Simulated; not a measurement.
## HfIr3 at several levels of theory

One geometry, relaxed with PBE, and single points on it; plane waves with PAW potentials, scalar-relativistic unless the row names spin-orbit coupling. No spin polarisation. Meshes are on the primitive cell of 4 atoms. Gaps are the least over mesh and band path; pressure is positive in compression. Smearing is Gaussian, 0.10 eV.

Space group Pm-3m (No. 221). a = 3.968 Å, b = 3.968 Å, c = 3.968 Å, α = 90.00°, β = 90.00°, γ = 90.00°
| atom | site | symmetry | x | y | z |
| --- | --- | --- | --- | --- | --- |
| Hf | 1a | m-3m | 0.0000 | 0.0000 | 0.0000 |
| Ir | 3c | 4/mm.m | 0.0000 | 0.5000 | 0.5000 |

```csv
level,cutoff (eV),k mesh,gap (eV),pressure (GPa),rough cost with bands (core-min)
PBE,420,10×10×10,0,0.0,0.7
r2SCAN,500,10×10×10,0,-5.6,1.1
PBE with spin-orbit coupling,420,10×10×10,0,0.1,2.7
LDA,420,10×10×10,0,-14.9,0.7
```

Spin-orbit coupling is left out except in a row that names it, which matters for the bands of heavy elements.

Hardware used for the timed runs behind this: one thread of Intel Xeon Platinum 8488C (Sapphire Rapids), where recorded. Some hosts were shared, and the program was a development build.
